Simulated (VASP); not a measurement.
Here is a VASP 6.6.1 calculation.

Contents of INCAR:

```
PREC = Accurate
ENCUT = 520
EDIFF = 1E-7
ISMEAR = -1
SIGMA = 0.05
LREAL = False
LASPH = True
NELM = 60
ALGO = Normal
ISIF = 2
LWAVE = False
LCHARG = True
GGA = PE
LELF = True
LVHAR = True
NBANDS = 35
```

Contents of KPOINTS:

```
Automatic mesh
0
Gamma
  6 6 9
```

Contents of POSCAR:

```
ZnF2
1.0
    4.7048000000      0.0000000000      0.0000000000
    0.0000000000      4.7048000000      0.0000000000
    0.0000000000      0.0000000000      3.1338000000
Zn F
2 4
Direct
    0.5034530000      0.5093960000      0.5154920000
   -0.0034270000      0.0061100000     -0.0054070000
    0.8119370000      0.2004940000      0.5152920000
    0.7065590000      0.6995070000     -0.0107750000
    0.1987540000      0.7998130000      0.4921760000
    0.2970330000      0.3058090000      0.0056670000
```

Potentials or basis: VASP PAW PBE potentials, release 64 (Zn, F).

Launch:

```sh
$ cat potpaw_PBE.64/Zn/POTCAR potpaw_PBE.64/F/POTCAR > POTCAR
$ mpirun -np 1 vasp_std > vasp.out
```

Q: Estimate the pressure.

A: 6.9 GPa.

Q: Predict the band gap on the k mesh.

A: 3.42 eV, direct.

Q: Estimate the largest force.

A: 0.724 eV/Å.

Forces in eV/Å, atoms in the order of the input:
```
Zn  -0.104 -0.402 -0.466
Zn   0.425 -0.164  0.356
F   -0.484  0.319 -0.434
F   -0.160 -0.115  0.423
F   -0.080  0.191 -0.012
F    0.403  0.170  0.133
```

Caveat: an odd mesh through Γ misses points on the zone boundary, where band edges often lie.

Timing: the PBE single point behind this (6 atoms in its input) took 5.3 min of wall time on one MPI rank of Intel Xeon Platinum 8488C (Sapphire Rapids). The host was shared with other jobs.
